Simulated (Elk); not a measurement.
## N K-edge absorption of TmN

```xyz
2
Lattice="0.0000 2.4045 2.4045 2.4045 0.0000 2.4045 2.4045 2.4045 0.0000" Properties=species:S:1:pos:R:3 pbc="T T T"
Tm    0.0000    0.0000    0.0000
N     2.4045    2.4045    2.4045
```

Atoms are numbered in the order listed.

The conventional cell has a = 4.809 Å, b = 4.809 Å, c = 4.809 Å, α = 90.00°, β = 90.00°, γ = 90.00°. Tm (atom 1) has 6 N at 2.40 Å as nearest neighbours. Around N (atom 2) lie 6 Tm at 2.40 Å.

The geometry is COD entry 9008751, unchecked; take it as a test cell.

Semilocal functionals without a Hubbard term describe localised f shells poorly; where the shell is localised, the real material differs.

Runs of this kind can end on a higher state of the open shell or of the magnetic order, so this needn't be the ground state of the method.

No spin–orbit coupling, which matters for the heavy atoms here.

Computed with Elk 11.2.3 with local patches, DFT, PBE, all-electron APW+lo, Dirac cores, scalar-relativistic bands.

Settings: a Γ-centred 10×10×10 k mesh, Fermi–Dirac smearing of 0.272 eV, R·Kmax = 8 on the mean sphere radius, lmax = 10, spin-polarised from start moments Tm1 up, ending with a cell moment of 1.73 μB; no run of a second program bears this one out, and levels, gaps and moments can depend on Elk's basis and start.

The N 1s shell is put among the bands by a local orbital, and Im ε is summed over dipole transitions between independent particles: no core hole and no many-body shifts, Lorentzian width 0.27 eV, then smoothed by a Gaussian of σ = 0.45 eV. The mean is that of the xx, yy and zz components. Energies count from the threshold (the core level to the lowest empty state), 375 eV on the Kohn–Sham scale; measured edges lie higher. Heights depend on the basis, and the smearing of the occupations adds weight just under the threshold. Peak positions grow less certain, by 1 to 2 eV, past some 12 eV over an onset, and fine ripples come from the finite k mesh.

Intensity scaled to 100 at the maximum of the mean:

```tsv
E − threshold (eV)	mean
-1.4	5
-0.6	16
0.2	27
1.0	17
1.8	13
2.6	18
3.4	25
4.2	34
5.0	42
5.8	57
6.6	74
7.4	69
8.1	53
8.9	46
9.7	46
10.5	63
11.3	95
12.1	92
12.9	69
13.7	45
14.5	26
15.3	23
16.1	26
16.9	31
17.7	32
```

(1) List the distinct peaks of the mean spectrum (prominence of 5 units or more within this range), on the full energy grid.

## Answers

(1) 0.2 eV (27), 6.9 eV (76), 11.6 eV (100).

Timing: the Elk run behind this (2 atoms in its input) took 10 min of wall time on one thread (processor not recorded).
